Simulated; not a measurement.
A plane-wave DFT run (scalar-relativistic PAW potentials unless the input names others): input and command.

```yaml
crystal:
  lattice:
    - [-1.58942784, 1.58942784, 1.58942784]
    - [1.58942784, -1.58942784, 1.58942784]
    - [1.58942784, 1.58942784, -1.58942784]
  atoms:
    - { symbol: Ag, position: [0.0, 0.0, 0.0] }
basis:
  ecutwfc: 650.0
kpoints:
  mp_grid: { grid: [1, 1, 1] }
hamiltonian:
  xc: r2scan
scf:
  occupations: { method: gaussian, width: 0.15 }
  max_iter: 75
output:
  forces: true
  eigenvalues: true
  stress: true
```

```bash
dft run input.yaml --threads 1 --pin off --max-ram 2560MiB --backend cpu --events-out ev --progress --plain --runs-dir out
```

Abridged log:
```
Basis set: ecut = 650 eV, 603 PW (Γ), exchange–correlation on 96×96×96 points (64 copies of the dense FFT grid, shifted against one another)
Bands: 14, of which v1, the nominal top of the filled ones, is band 10 counted from 1 (9 counted from 0)
Symmetry: 48 space group operations
k-points: 1
SCF iter   1: F=—  HF=-7612.137115 eV  |F-HF|=—  |Δ(HF+E_count)|=         —  Δρ=8.44e-2  dr2=6.74e-1  dr2_τ=3.59e-2  ethr=1.77e-3  ⟨swp⟩=3.0  Hψ=64  notcnv=0
SCF iter   2: F=—  HF=-7612.284011 eV  |F-HF|=—  |Δ(HF+E_count)|=   1.47e-1  Δρ=3.34e-2  dr2=4.57e-2  dr2_τ=1.40e-2  ethr=1.77e-3  ⟨swp⟩=2.0  Hψ=32  notcnv=0
SCF iter   3: F=—  HF=-7612.298250 eV  |F-HF|=—  |Δ(HF+E_count)|=   1.42e-2  Δρ=1.37e-2  dr2=8.42e-3  dr2_τ=5.56e-4  ethr=2.40e-4  ⟨swp⟩=2.0  Hψ=26  notcnv=0
SCF iter   4: F=—  HF=-7612.301910 eV  |F-HF|=—  |Δ(HF+E_count)|=   3.66e-3  Δρ=4.63e-4  dr2=8.86e-6  dr2_τ=3.30e-6  ethr=4.43e-5  ⟨swp⟩=2.0  Hψ=15  notcnv=0
SCF iter   5: F=—  HF=-7612.301976 eV  |F-HF|=—  |Δ(HF+E_count)|=   6.60e-5  Δρ=7.83e-5  dr2=2.15e-7  dr2_τ=2.46e-7  ethr=4.66e-8  ⟨swp⟩=2.0  Hψ=24  notcnv=0
SCF iter   6: F=-7612.301977 eV  HF=-7612.301977 eV  |F-HF|=7.77e-10  |Δ(HF+E_count)|=   4.67e-7  Δρ=8.48e-6  dr2=2.90e-9  dr2_τ=1.07e-9  ethr=5.26e-10  ⟨swp⟩=5.0  Hψ=76  notcnv=0
SCF 1 converged in 6 iterations: F = -7612.301977 eV  dr2 = 2.90e-9
SCF converged after 6 iterations
Free energy (F): -7612.301977 eV
Harris-Foulkes:  -7612.301977 eV  (|F-HF|=7.77e-10)
Internal energy: -7612.167156 eV  (E = F + TS)
E sigma→0 (E₀):  -7612.234566 eV
Entropy (-TS):   -0.134821 eV (-134.821 meV/atom)
Fermi energy:    13.608458 eV
--- Forces (eV/Å), atoms counted from 1 ---
  atom   1  Ag     0.00000000     0.00000000     0.00000000
--- Stress (GPa, compression-positive) ---
      -63.369890       0.000000       0.000000
        0.000000     -63.369890       0.000000
        0.000000       0.000000     -63.369890
  P = ⅓ Tr σ = -63.3699 GPa (-633.699 kbar)
```

Find the fault.

The fault is one k-point for a small cell (kpoints.mp_grid.grid: [20, 20, 20] → [1, 1, 1], the first being the value of the sound run). Setting it back cures it. The run converged all the same, with an energy at zero smearing 8.4 eV/atom below the reference's, pressure -63.37 GPa, largest force 0.000 eV/Å, no gap on the mesh, so convergence alone doesn't show that an input is right. A reference run from the same start on usual settings converged with pressure 10.27 GPa, largest force 0.000 eV/Å, no gap on the mesh.

It took 1.3 s on 1 thread of AMD EPYC (Zen 3) (shared host), peak memory 0.32 GiB.